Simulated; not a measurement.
# Li: one contact scaled

One table from this session's results is given with a row withheld; the runs are named, their logs left out.

Method: DFT r²SCAN, with the methods named in each step.

1 further run of the same task is left out (it didn't finish).

### The structure to begin with

It takes space group R-3m (No. 166, trigonal). Conventional cell: a = 3.101 Å, b = 3.101 Å, c = 22.765 Å, α = 90.00°, β = 90.00°, γ = 120.00°. Li (site symmetry -3m) is surrounded by 12 Li at 3.10 Å. Li (site symmetry 3m) has 12 Li at 3.09 to 3.10 Å as nearest neighbours.

As a file:

```cif
data_structure
_symmetry_space_group_name_H-M 'R-3m:H'
_symmetry_Int_Tables_number 166
_cell_length_a 3.1010
_cell_length_b 3.1010
_cell_length_c 22.7649
_cell_angle_alpha 90.000
_cell_angle_beta 90.000
_cell_angle_gamma 120.000
_cell_volume 189.58
loop_
_atom_site_label
_atom_site_type_symbol
_atom_site_symmetry_multiplicity
_atom_site_Wyckoff_symbol
_atom_site_fract_x
_atom_site_fract_y
_atom_site_fract_z
_atom_site_occupancy
Li1 Li 3 a 0.00000 0.00000 0.00000 1
Li2 Li 6 c 0.33333 0.66667 0.88867 1
```

The file gives the conventional cell by its symmetry; the runs use the cell typed in the input.

Atoms are numbered in the order of the input: Li1, Li2, Li3.

The first run:

Input file input.yaml:

```yaml
crystal:
  lattice:
    - [1.5505, 0.8951815924, 7.5883]
    - [-1.5505, 0.8951815924, 7.5883]
    - [0.0, -1.7903631848, 7.5883]
  atoms:
    - { symbol: Li, position: [0.0, 0.0, 0.0] }
    - { symbol: Li, position: [0.222, 0.222, 0.222] }
    - { symbol: Li, position: [0.778, 0.778, 0.778] }
kpoints:
  mp_grid: { grid: [11, 11, 11] }
scf:
  occupations: { method: fermi_dirac, width: 0.05 }
hamiltonian:
  xc: r2scan
  pseudopotentials: { kind: all_electron, lapw: { basis_error: 0.001 } }
output:
  forces: true
  stress: true
  eigenvalues: true
  populations: true
```

The run is started by

```bash
dft run input.yaml --threads 1 --pin off --max-ram 3072MiB --backend cpu --events-out ev --progress --plain --runs-dir out
```

Steps of the session up to this table: The bond as given, LAPW; Shortest bond scaled by 1, crystal datasets; Shortest bond scaled by 1.1, LAPW; Shortest bond scaled by 0.88, LAPW; Shortest bond scaled by 0.76, LAPW; Shortest bond scaled by 0.64, LAPW.

One table of the session follows, with a row left open; its other results are not shown here.

| method | length (Å) | F from the given length (eV/cell) | force along the bond (eV/Å) | pressure (GPa) | largest force (eV/Å) |
| --- | --- | --- | --- | --- | --- |
| LAPW | 1.978 | 0.759 | 1.728 | 1.66 | 1.812 |
| LAPW | 2.349 | 0.287 | 0.885 | 0.79 | 0.962 |
| LAPW | 2.720 | 0.063 | 0.356 | 0.19 | 0.402 |
| LAPW | 3.091 | 0.000 | 0.009 | -0.03 | 0.011 |
| LAPW | 3.400 | 0.030 | -0.191 | 0.09 | 0.224 |
| PAW | 1.978 | 0.759 | 1.730 | 1.65 | 1.815 |
| PAW | 2.349 | 0.287 | 0.886 | 0.78 | 0.963 |
| PAW | 2.720 | 0.063 | 0.357 | 0.18 | 0.402 |
| PAW | 3.091 | ? | ? | ? | ? |
| PAW | 3.400 | 0.030 | -0.191 | 0.08 | 0.224 |
| PAW (source dft) | 1.978 | – | 1.729 | 1.66 | 1.814 |
| crystal datasets | 3.091 | – | 0.009 | -0.03 | 0.011 |

Q: Estimate the row for PAW, 3.091 from the others.

As computed: F from the given length (eV/cell): 0.000; force along the bond (eV/Å): 0.009; pressure (GPa): -0.04; largest force (eV/Å): 0.011.

Limits of these values: Warnings in the runs' records: crystal datasets made.

Cost: 12 timed runs behind this (inputs of 3 atoms) needed 3.1 to 34 s of wall time each (median 12 s), on one thread of Intel Xeon 6975P-C (Granite Rapids). The hosts were shared, and the program was a development build.
